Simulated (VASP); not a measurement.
# TlCl (Fm-3m) in VASP: reference runs

How does TlCl come out in PBE? The cell is run as given and disturbed.

Everything below comes from runs of VASP 6.6.1. Logs are shortened: lines on timing, memory, paths and dates and some standing lists are left out, and cuts for length are marked.

**1. The crystal as given**

Symmetry: Fm-3m, No. 225, cubic system. The conventional cell has a = 6.439 Å, b = 6.439 Å, c = 6.439 Å, α = 90.00°, β = 90.00°, γ = 90.00°. Around Tl (site symmetry m-3m) lie 6 Cl at 3.22 Å. Around Cl (site symmetry m-3m) lie 6 Tl at 3.22 Å.

The cell comes from a database or a generator and needn't be the stable form of this composition.

**2. Single point, PBE**

INCAR

```
ALGO     = Normal         # electronic algorithm
EDIFF    = 1E-7           # SCF threshold, eV
ENCUT    = 520            # plane-wave cutoff, eV
GGA      = PE             # functional
ISIF     = 2              # what is computed and relaxed
ISMEAR   = -1             # smearing method
LASPH    = T              # aspherical terms in the spheres
LCHARG   = F              # write CHGCAR
LREAL    = F              # projectors in reciprocal space
LWAVE    = F              # write WAVECAR
NBANDS   = 17             # bands
NELM     = 80             # most SCF steps
PREC     = Accurate       # precision mode
SIGMA    = 0.05           # smearing width, eV
```

KPOINTS

```
k-points
0
Gamma
  7 7 7
```

POSCAR

```
TlCl
1.0
    0.0000000000      3.2195507644      3.2195507644
    3.2195507644      0.0000000000      3.2195507644
    3.2195507644      3.2195507644      0.0000000000
Tl Cl
1 1
Direct
    0.0000000000      0.0000000000      0.0000000000
    0.5000000000      0.5000000000      0.5000000000
```

Potentials or basis: VASP PAW PBE potentials, release 64 (Tl_d, Cl).

Started as:

```console
> cat potpaw_PBE.64/Tl_d/POTCAR potpaw_PBE.64/Cl/POTCAR > POTCAR
> mpirun -np 1 vasp_std > vasp.out
```

OUTCAR:

```text
EDIFF = 1E-7
   ENCUT = 520
   GGA = PE
   ISIF = 2
   ISMEAR = -1
   LASPH = T
   LREAL = F
   NELM = 80
   PREC = Accurate

 ion  position               nearest neighbor table
   1  0.000  0.000  0.000-   2 3.22   2 3.22   2 3.22   2 3.22   2 3.22   2 3.22
   2  0.500  0.500  0.500-   1 3.22   1 3.22   1 3.22   1 3.22   1 3.22   1 3.22

  LATTYP: Found a face centered cubic cell.
 ALAT       =     6.4391015288

  Lattice vectors:

 A1 = (   0.0000000000,   3.2195507644,   3.2195507644)
 A2 = (   3.2195507644,   0.0000000000,   3.2195507644)
 A3 = (   3.2195507644,   3.2195507644,   0.0000000000)

Analysis of symmetry for initial positions (statically):
=====================================================================
 Subroutine PRICEL returns:
 Original cell was already a primitive cell.

 Routine SETGRP: Setting up the symmetry group for a
 face centered cubic supercell.

 Subroutine GETGRP returns: Found 48 space group operations
 (whereof 48 operations were pure point group operations)
 out of a pool of 48 trial point group operations.

The static configuration has the point symmetry O_h .

Analysis of symmetry for dynamics (positions and initial velocities):
=====================================================================
 Subroutine PRICEL returns:
 Original cell was already a primitive cell.

 Routine SETGRP: Setting up the symmetry group for a
 face centered cubic supercell.

 Subroutine GETGRP returns: Found 48 space group operations
 (whereof 48 operations were pure point group operations)
 out of a pool of 48 trial point group operations.

The dynamic configuration has the point symmetry O_h .

 Subroutine INISYM returns: Found 48 space group operations
 (whereof 48 operations are pure point group operations),
 and found     1 'primitive' translations

----------------------------------------------------------------------------------------

                                     Primitive cell

  volume of cell :      66.7446

  direct lattice vectors                    reciprocal lattice vectors
     0.000000000  3.219550764  3.219550764    -0.155301170  0.155301170  0.155301170
     3.219550764  0.000000000  3.219550764     0.155301170 -0.155301170  0.155301170
     3.219550764  3.219550764  0.000000000     0.155301170  0.155301170 -0.155301170

[... 74 lines left out ...]
   LSORBIT =      F    spin-orbit coupling
   LASPH  =      T    aspherical Exc in radial PAW
   ENCUT  =  520.0 eV  38.22 Ry    6.18 a.u.   8.47  8.47  8.47*2*pi/ulx,y,z
   NELM   =     80;   NELMIN=  2; NELMDL= -5     # of ELM steps
   EDIFF  = 0.1E-06   stopping-criterion for ELM
   LREAL  =      F    real-space projection
   EDIFFG = 0.1E-05   stopping-criterion for IOM
   NSW    =      0    number of steps for IOM
   IBRION =     -1    ionic relax: 0-MD 1-quasi-New 2-CG
   NFREE  =      0    steps in history (QN), initial steepest desc. (CG)
   ISIF   =      2    stress and relaxation
   ISYM   =      2    0-nonsym 1-usesym 2-fastsym
   POTIM  = 0.5000    time-step for ionic-motion
   TEBEG  =    0.0;   TEEND  =   0.0 temperature during run
   PSTRESS=    0.0 pullay stress
   NELECT =      20.0000    total number of electrons
   NUPDOWN=      -1.0000    fix difference up-down
   EMIN   =  10.00;   EMAX   =-10.00  energy-range for DOS
   EFERMI =   0.00;   METHOD = LEGACY
   ISMEAR =    -1;   SIGMA  =   0.05  broadening in eV -4-tet -1-fermi 0-gaus
   EFERMI_NEDOS =   21; number of points for ismear=-14 and -15
   IALGO  =     38    algorithm
   IMIX   =      4    mixing-type and parameters
     AMIX     =   0.40;   BMIX     =  1.00
     AMIX_MAG =   1.60;   BMIX_MAG =  1.00
  volume/ion in A,a.u.               =      33.37       225.21
  Fermi-wavevector in a.u.,A,eV,Ry     =   1.095501  2.070197 16.328665  1.200123
  Thomas-Fermi vector in A             =   2.231826
   LORBIT       =      0    0 simple, 1 ext, 2 COOP (PROOUT), +10 PAW based schemes
   GGA     = PE    functional components
   LHFCALC =     F    Hartree Fock is set to
   AEXX    =    0.0000 exact exchange contribution
   IVDW    =     0    specifies the selected vdW correction
   LEPSILON=     F    determine dielectric tensor
   LRPA    =     F    only Hartree local field effects (RPA)
 non-spin polarized calculation
  energy-cutoff  :      520.00
  volume of cell :       66.74
 maximum number of plane-waves:      1823
 NGX is ok and might be reduce to    36
   NGX = 17   NGY = 17   NGZ = 17

 number of electron      20.0000001 magnetization

 Free energy of the ion-electron system (eV)
  ---------------------------------------------------
  ext. energy  EPLUGINS =         0.00000000
  ---------------------------------------------------
  free energy    TOTEN  =        -6.10271627 eV

  energy without entropy =       -6.10271627  energy(sigma->0) =       -6.10271627

 E-fermi :   2.5200     XC(G=0):  -8.1712

 val. band max:        1.4814453472   @ k =   0.4286   0.0000   0.0000
 cond. band min:       4.2050802232   @ k =   0.4286   0.0000   0.0000
 fundamental gap:      2.7236348760
 Fermi energy:         2.5199549993

 k-point     1 :       0.0000    0.0000    0.0000
  band No.  band energies     occupation
      1     -12.2286      2.00000
      2      -8.1705      2.00000
      3      -8.1705      2.00000
      4      -8.1705      2.00000
      5      -8.1482      2.00000
      6      -8.1482      2.00000
[... 377 lines left out ...]
      4      -8.1479      2.00000
      5      -8.1178      2.00000
      6      -8.0666      2.00000
[... 9 lines left out ...]
     16      14.2705      0.00000
     17      14.6920      0.00000

------------------------ aborting loop because EDIFF is reached ----------------------------------------

  FORCE on cell =-STRESS in cart. coord.  units (eV):
  Direction    XX          YY          ZZ          XY          YZ          ZX
  --------------------------------------------------------------------------------------
  -------------------------------------------------------------------------------------
  Total        0.3338822      0.3338822      0.3338822      0.0000000     -0.0000000     -0.0000000
  in kB        8.0147132      8.0147132      8.0147132      0.0000000     -0.0000000     -0.0000000
  external PRESSURE =       8.0147132 kB  Pullay stress =       0.0000000 kB

 VOLUME and BASIS-vectors are now :
 -----------------------------------------------------------------------------
  energy-cutoff  :      520.00
  volume of cell :       66.74
      direct lattice vectors                 reciprocal lattice vectors
     0.000000000  3.219550764  3.219550764    -0.155301170  0.155301170  0.155301170
     3.219550764  0.000000000  3.219550764     0.155301170 -0.155301170  0.155301170
     3.219550764  3.219550764  0.000000000     0.155301170  0.155301170 -0.155301170

 POSITION                                       TOTAL-FORCE (eV/Angst)
 -----------------------------------------------------------------------------------
      0.00000      0.00000      0.00000         0.000000     -0.000000      0.000000
      3.21955      3.21955      3.21955         0.000000      0.000000     -0.000000
 -----------------------------------------------------------------------------------
    total drift:                                0.000000      0.000000      0.000000

  FREE ENERGIE OF THE ION-ELECTRON SYSTEM (eV)
  ---------------------------------------------------
  free  energy   TOTEN  =        -6.1027162715 eV

  energy  without entropy=       -6.1027162715  energy(sigma->0) =       -6.10271627
```

OSZICAR:

```text
N       E                     dE             d eps       ncg     rms          rms(c)
DAV:   1     0.101082477011E+03    0.10108E+03   -0.96636E+03   688   0.101E+03
DAV:   2    -0.175792217472E+01   -0.10284E+03   -0.99593E+02   816   0.224E+02
DAV:   3    -0.644493851186E+01   -0.46870E+01   -0.46726E+01   791   0.416E+01
DAV:   4    -0.648330618227E+01   -0.38368E-01   -0.38361E-01   921   0.443E+00
DAV:   5    -0.648383160546E+01   -0.52542E-03   -0.52541E-03   901   0.491E-01    0.336E+00
DAV:   6    -0.610984211986E+01    0.37399E+00   -0.77935E-01   774   0.412E+00    0.209E+00
DAV:   7    -0.609670317786E+01    0.13139E-01   -0.17489E-01   814   0.170E+00    0.126E+00
DAV:   8    -0.610339271402E+01   -0.66895E-02   -0.27979E-02   769   0.107E+00    0.343E-01
DAV:   9    -0.610221555460E+01    0.11772E-02   -0.77213E-03   815   0.416E-01    0.874E-02
DAV:  10    -0.610267265572E+01   -0.45710E-03   -0.92685E-04   763   0.157E-01    0.180E-02
DAV:  11    -0.610271674898E+01   -0.44093E-04   -0.13350E-04   875   0.580E-02    0.175E-02
DAV:  12    -0.610271649038E+01    0.25861E-06   -0.19872E-05   795   0.288E-02    0.112E-02
DAV:  13    -0.610271603088E+01    0.45950E-06   -0.47069E-06   955   0.105E-02    0.401E-03
DAV:  14    -0.610271626099E+01   -0.23011E-06   -0.82490E-07   723   0.473E-03    0.576E-04
DAV:  15    -0.610271627153E+01   -0.10534E-07   -0.38379E-08   736   0.103E-03
   1 F= -.61027163E+01 E0= -.61027163E+01  d E =-.511279E-10
```

Wall time 11 s (1 thread of Intel Xeon 6975P-C (Granite Rapids), shared host); peak memory 0.2 GiB.

Results:

```yaml
Free_energy: -6.1027 eV
Pressure: 0.8 GPa
Band_gap_on_the_k_mesh: 2.72 eV, direct
```

Caveat: spin-orbit coupling is left out, which as a rule narrows the gap of such compounds by several tenths of an eV; an odd mesh through Γ misses points on the zone boundary, where band edges often lie. PBE gaps usually lie below the measured ones, often by a third to a half.

**3. Single point, PBE (atoms moved at random, drawn with an rms of 0.05 Å)**

INCAR

```
  ALGO = Normal
  EDIFF = 1E-7
  ENCUT = 520
  GGA = PE
  ISIF = 2
  ISMEAR = -1
  LASPH = True
  LCHARG = False
  LREAL = False
  LWAVE = False
  NBANDS = 17
  NELM = 80
  PREC = Accurate
  SIGMA = 0.05
```

KPOINTS is that of step 2.

POSCAR

```
TlCl
1.0
    0.0000000000      3.2195507644      3.2195507644
    3.2195507644      0.0000000000      3.2195507644
    3.2195507644      3.2195507644      0.0000000000
Tl Cl
1 1
Direct
   -0.0013320000      0.0077330000     -0.0123860000
    0.5064210000      0.5032710000      0.4941530000
```

Potentials or basis: VASP PAW PBE potentials, release 64 (Tl_d, Cl).

Started as:

```console
> cat potpaw_PBE.64/Tl_d/POTCAR potpaw_PBE.64/Cl/POTCAR > POTCAR
> mpirun -np 1 vasp_std > vasp.out
```

It took 72 s on 1 thread of Intel Xeon 6975P-C (Granite Rapids), shared host; peak memory 0.34 GiB.

Results (log left out):

- Free energy: -6.1020 eV
- Pressure: 0.8 GPa
- Largest force: 0.029 eV/Å
- Band gap on the k mesh: 2.72 eV, direct

Forces on the atoms (eV/Å):
```
Tl   0.004  0.028  0.006
Cl  -0.004 -0.028 -0.006
```

Levels at points of the mesh, in eV from the valence-band top:
```
           k point  band 6  band 7  band 8  band 9  band 10  band 11  band 12  band 13  band 14  band 15
(0.00, 0.00, 0.00)   -9.63   -3.89   -1.72   -1.71    -1.71     7.02     7.02     7.03     9.09     9.10
```

Caveat: spin-orbit coupling is left out, which as a rule narrows the gap of such compounds by several tenths of an eV; an odd mesh through Γ misses points on the zone boundary, where band edges often lie.
